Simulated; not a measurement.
The cell is Sr2ZrO4 (I4/mmm) from a database of computed structures; cell and atoms were relaxed with r2SCAN. The symmetry is I4/mmm (No. 139, tetragonal); conventional cell a = 4.121 Å, c = 12.752 Å, 15.47 Å³ an atom. Sr is surrounded by 9 O at 2.39–2.92 Å; Zr is surrounded by 6 O at 2.06–2.11 Å; O is surrounded by 1 Zr at 2.11 Å and 5 Sr at 2.39–2.92 Å; O is surrounded by 2 Zr at 2.06 Å and 4 Sr at 2.79 Å.

```xyz
7
Lattice="-2.0603 2.0603 6.3760 2.0603 -2.0603 6.3760 2.0603 2.0603 -6.3760" Properties=species:S:1:pos:R:3 pbc="T T T"
Sr    0.0000    0.0000    4.4995
Sr    0.0000    0.0000    8.2525
Zr    0.0000    0.0000    0.0000
O     0.0000    0.0000    2.1076
O     0.0000    0.0000   10.6444
O     0.0000    2.0603    0.0000
O     2.0603    0.0000    0.0000
```

The questions ask for values computed with an electronic-structure code on this geometry. Calculated for a static, non-magnetic cell.

Given (8×8×8 mesh): With r2SCAN the valence top lies at X and the conduction bottom at Γ, 3.77 eV higher; the smallest vertical gap, at Γ, is 3.90 eV. The lowest empty level at M lies only 31 meV higher, so the place of the conduction bottom isn't settled.

Question: How does the gap change from r2SCAN to PBE (8×8×8)?

Answer: The PBE gap is indirect, 3.25 eV (X to Γ), below the direct gap of 3.37 eV at Γ. The lowest empty level at M lies only 32 meV higher, so the place of the conduction bottom isn't settled. The gap differs by -0.52 eV from r2SCAN's.

Question: What does HSE06 give for the gap (6×6×6 mesh)?

Answer: With HSE06 the valence top lies at X and the conduction bottom at Γ, 4.73 eV higher; the smallest vertical gap, at Γ, is 4.95 eV. The lowest empty level at M lies only 35 meV higher, so the place of the conduction bottom isn't settled. The gap differs by +0.96 eV from r2SCAN's.

Question: Roughly how does the cost of the PBE0 run (6×6×6) compare with r2SCAN's (8×8×8)?

Answer: About 26 times as much (13 core-minutes against 30 core-seconds, on 4 threads of Arm Neoverse V2, on a shared host).

Spin-orbit coupling is left out.
